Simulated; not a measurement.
# Structure relaxation of AgO

Theory: DFT PBE, scalar-relativistic, plane waves, PAW. Cutoff 420 eV, Γ-centred k mesh, Gaussian smearing, no spin polarisation in the final step.

The start is a database structure of AgO, space group P2_1/c (No. 14).

```
CELL_PARAMETERS angstrom
5.85200 0.00000 0.00000
0.00000 3.47800 0.00000
-1.65238 0.00000 5.24067
ATOMIC_POSITIONS crystal
Ag 0.00000 0.00000 0.00000
Ag 0.00000 0.50000 0.50000
Ag 0.50000 0.00000 0.50000
Ag 0.50000 0.50000 0.00000
O 0.29500 0.35000 0.23000
O 0.70500 0.85000 0.27000
O 0.70500 0.65000 0.77000
O 0.29500 0.15000 0.73000
```

Steps on the 4×6×4 mesh (8 atoms). 6 of 7 steps are shown, and the free energy counts from the last. Trial steps that were taken back and renewals of the plane-wave basis can be among the rows.

| step | ΔF (meV/atom) | V (Å³/atom) | P (GPa) | largest force component (eV/Å) |
| --- | --- | --- | --- | --- |
| 1 | 22.1 | 13.33 | 4.66 | 0.400 |
| 2 | 8.7 | 14.20 | -1.15 | 0.252 |
| 3 | 6.5 | 14.20 | -0.88 | 0.160 |
| 4 | 4.8 | 14.17 | -0.02 | 0.031 |
| 5 | 0.4 | 14.17 | 0.42 | 0.031 |
| 7 | 0.0 | 14.30 | 0.17 | 0.020 |

A final relaxation ran on a 6×10×8 mesh. The relaxed crystal, P2_1/c (No. 14):

```cif
data_structure
_symmetry_space_group_name_H-M 'P2_1/c'
_symmetry_Int_Tables_number 14
_cell_length_a 5.7660
_cell_length_b 3.7207
_cell_length_c 5.5964
_cell_angle_alpha 90.000
_cell_angle_beta 106.946
_cell_angle_gamma 90.000
_cell_volume 114.85
loop_
_atom_site_label
_atom_site_type_symbol
_atom_site_symmetry_multiplicity
_atom_site_Wyckoff_symbol
_atom_site_fract_x
_atom_site_fract_y
_atom_site_fract_z
_atom_site_occupancy
Ag1 Ag 2 a 0.00000 0.00000 0.00000 1
Ag2 Ag 2 d 0.50000 0.00000 0.50000 1
O1 O 4 e 0.29314 0.31561 0.21770 1
```

- Volume per atom: 14.36 Å³
- Density: 7.16 g/cm³
- Energy over the elements: -0.070 eV/atom
- Gap on the 6×10×8 mesh: 0.18 eV

Formation energies are uncorrected and refer to the elements' standard structures at the same level (O₂ as a molecule).

The final run used a 6×10×8 mesh on its 8-atom cell and 0.01 eV smearing.

Symmetry constrained the relaxation, so the result can be a saddle point.

Cost: 3 runs of about 6.4 core-minutes in all, on Intel Xeon Platinum 8488C (Sapphire Rapids) (shared hosts).